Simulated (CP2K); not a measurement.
The system is TiSi.

```
Ti Si
1.0
     3.79895    0.00000    0.00000
     0.00000    2.80027    0.00000
     0.00000    0.46896    2.76073
Ti Si
1 1
Direct
  0.00000 0.04484 0.04484
  0.50000 0.55666 0.55666
```

The cell comes from a database or a generator and needn't be the stable form of this composition.

Base run:

| Property | Result |
| --- | --- |
| Program | CP2K 2026.2 |
| Functional | r2SCAN |
| Dispersion | D4 |
| Potentials or basis | POTENTIAL_UZH Ti GTH-SCAN-q12, Si GTH-SCAN-q4; TZVP-MOLOPT-SCAN-GTH basis |
| Density cutoff | 9184 eV |
| k mesh | 7 × 10 × 10 |
| Occupations | fermi-dirac, width 0.05 eV |
| Spin | no spin polarisation |

Its results: band gap on the k mesh none (metal or under the smearing width); pressure -3.0 GPa; largest force 0.048 eV/Å.

Problem. The run is repeated on the same cell with these changes: dispersion from D4 to D3(BJ)+ATM. What comes out?

Solution. Band gap on the k mesh none (metal or under the smearing width); pressure -4.0 GPa; largest force 0.048 eV/Å.

Caveats: the basis of atomic orbitals isn't converged, which shifts pressures, moduli and gaps; pairwise dispersion overbinds metals, which lowers pressure and volume.

Of two timed runs behind this (inputs of 2 atoms), the shorter took 3.5 min of wall time and the longer 3.8 min, on one thread of Arm Neoverse V1. For example: r2SCAN+D4 single point, 3.5 min. Launch command: `OMP_NUM_THREADS=1 cp2k.psmp -i tisi_scf.inp -o tisi_scf.out`. The hosts were shared with other jobs.
